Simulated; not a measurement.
Simulated. Plane-wave DFT: an element X is put into a periodic supercell of the crystal below and the atoms relax. X is one of the candidates, and is told by the neutral defect's formation energy over the elements (uncorrected), its moments where the run had spin, and its relaxed neighbours, eight at most.

```
cell
1.0
     5.0432    0.0000    0.0000
    -2.5216    4.3675    0.0000
     0.0000    0.0000    3.9875
Cu La Ni
1 1 4
Direct
  0.0000 0.0000 0.0000
  0.6667 0.3333 0.0000
  0.3333 0.6667 0.0000
  0.6646 0.8323 0.5000
  0.1677 0.8323 0.5000
  0.1677 0.3354 0.5000
```

| quantity | value |
| --- | --- |
| host atoms in supercell | 18 |
| functional | PBE |
| wave cutoff | 420 eV |
| k mesh | 3, 3, 3 |
| k shift | 0, 0, 0 mesh steps |
| gaussian smearing | 0.05 eV |
| start displacement | 0 angstrom |
| electrons started on | no chosen atoms |
| candidate elements | Ca, Sc, Y, Ba, Eu, Gd |
| found formation energy | 0.617 eV |
| found moment change of cell | 6.81 muB |
| found absolute moment of cell | 10.18 muB |
| found largest move from host sites | 0.024 angstrom |
| found added atom moment | 6.5 muB |

```csv
supercell vector,supercell times a (host cell vectors),supercell times b (host cell vectors),supercell times c (host cell vectors)
A,-1,-1,-1
B,0,1,-1
C,1,0,-1
```

```csv
change element,change kind,change place a (host cell vectors),change place b (host cell vectors),change place c (host cell vectors)
X,on La,-0.3333,0.3333,-1
```

```json
{"found neighbour element": "Cu", "found neighbour distance (angstrom)": "2.888"}
{"found neighbour element": "Cu", "found neighbour distance (angstrom)": "2.888"}
{"found neighbour element": "Cu", "found neighbour distance (angstrom)": "2.888"}
{"found neighbour element": "Ni", "found neighbour distance (angstrom)": "2.909"}
{"found neighbour element": "Ni", "found neighbour distance (angstrom)": "2.909"}
{"found neighbour element": "Ni", "found neighbour distance (angstrom)": "2.909"}
{"found neighbour element": "Ni", "found neighbour distance (angstrom)": "3.213"}
{"found neighbour element": "Ni", "found neighbour distance (angstrom)": "3.213"}
```

Q: Which element is X?

A: Eu.

Caveats: the atoms kept the symmetry of the start, so a distorted state could lie lower; the supercell is small.

Wall time of the runs: PBE single point (18 atoms), 44 s; PBE relaxation (18 atoms), 98 s; PBE cell relaxation (6 atoms), 2 min. They ran on 8 threads of Arm Neoverse V1. Launch command: `dft run input.yaml --threads 8 --pin off --max-ram 14336MiB --backend cpu --events-out ev --progress --plain --runs-dir out`. Each time covers all that its run computed. The machines were shared with other jobs. The program was a development build.
